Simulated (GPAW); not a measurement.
Zn:

```
Zn
1.0
     2.67000    0.00000    0.00000
    -1.33500    2.31229    0.00000
     0.00000    0.00000    4.96600
Zn
2
Direct
  0.66667 0.33333 0.75000
  0.33333 0.66667 0.25000
```

```yaml
Program: GPAW 26.7.0
Task: relaxation of cell and atoms
Functional: PBEsol
Dispersion: D3
Potentials_or_basis: PAW data sets generated in the run's folder for this functional
Cutoff: 600 eV
Basis: pw
k_mesh: 10 × 10 × 5
Occupations: fermi-dirac, width 0.05 eV
Spin: no spin polarisation
```

At the start: pressure -9.0 GPa; volume 15.33 Å³/atom.

Q: Where does the relaxation end?

A: Over 8 steps the energy falls by 55.0 meV/atom and the volume is 13.57 Å³/atom (-11.5 %); space group P6_3/mmc (No. 194, to 0.05 Å).

Step by step:
| step | energy change (eV) | largest force (eV/Å) | pressure (GPa) | volume (Å³) |
| --- | --- | --- | --- | --- |
| 1 | 0.0000 | 0.0000 | -9.04 | 30.66 |
| 2 | -0.0304 | 0.0000 | -7.99 | 30.10 |
| 3 | -0.1025 | 0.0000 | 2.41 | 26.70 |
| 4 | -0.1081 | 0.0000 | -0.55 | 27.41 |
| 5 | -0.1086 | 0.0000 | -0.23 | 27.32 |
| 6 | -0.1096 | 0.0000 | 0.34 | 27.12 |
| 7 | -0.1100 | 0.0000 | 0.32 | 27.09 |
| 8 | -0.1100 | 0.0000 | 0.08 | 27.13 |

Final structure:
```
Zn
1.0
     2.56930    0.00000    0.00000
    -1.28465    2.22508    0.00000
     0.00000    0.00000    4.74585
Zn
2
Direct
  0.66667 0.33333 0.75000
  0.33333 0.66667 0.25000
```

Caveat: the real-space grid changes only in steps as the cell moves; pairwise dispersion overbinds metals, which lowers pressure and volume.

Cost: the PBEsol+D3 cell relaxation behind this (2 atoms in its input) needed 4 min (wall time) on one thread of Intel Xeon at 2.5 GHz (Skylake/Cascade Lake). The host was shared with other jobs, which can slow a run.
